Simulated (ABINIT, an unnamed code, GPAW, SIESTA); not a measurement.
# One calculation of TiNb, 4 ways

```xyz
2
Lattice="1.6410 -2.3180 0.0000 1.6410 2.3180 0.0000 0.0000 0.0000 4.6459" Properties=species:S:1:pos:R:3 pbc="T T T"
Nb    0.0000    0.0000    0.0000
Ti    1.6410    0.0000    2.3230
```

The cell comes from a database or a generator and needn't be the stable form of this composition.

Alike in all runs: task single point; functional PBEsol; k mesh 10 × 10 × 6; occupations fermi-dirac, width 0.05 eV; no spin polarisation; no spin-orbit coupling. Pressure is positive in compression and, in plane waves, holds the error of the finite cutoff.

```csv
program and potentials,plane-wave cutoff (eV),notes,band gap (eV),pressure (GPa)
"unnamed code, all-electron LAPW, scalar-relativistic",-,-,no gap,-5.84
"GPAW, PAW data sets generated for this functional",600,-,no gap,-6.29
"ABINIT, PseudoDojo NC SR PBEsol v0.4.1 standard",1143,-,?,?
"SIESTA, files PseudoDojo sr-pbesol-0.4.1-standard, DZP (energy shift 0.003 Ry; two zetas on semicore shells)",-,atomic basis,no gap,-4.94
```

Q: Estimate from the other rows what the run with ABINIT, PseudoDojo NC SR PBEsol v0.4.1 standard gave.

A: No band gap; pressure -5.73 GPa. The other rows, which needn't bracket it: pressure -6.29 to -4.94.

Wall time of the runs with 2 atoms in the input: PBEsol single point in the unnamed code, 37 s. They ran on one thread of various AMD EPYC and Arm Neoverse processors. Time covers all that its run computed. The hosts were shared with other jobs. The unnamed code was a development build.
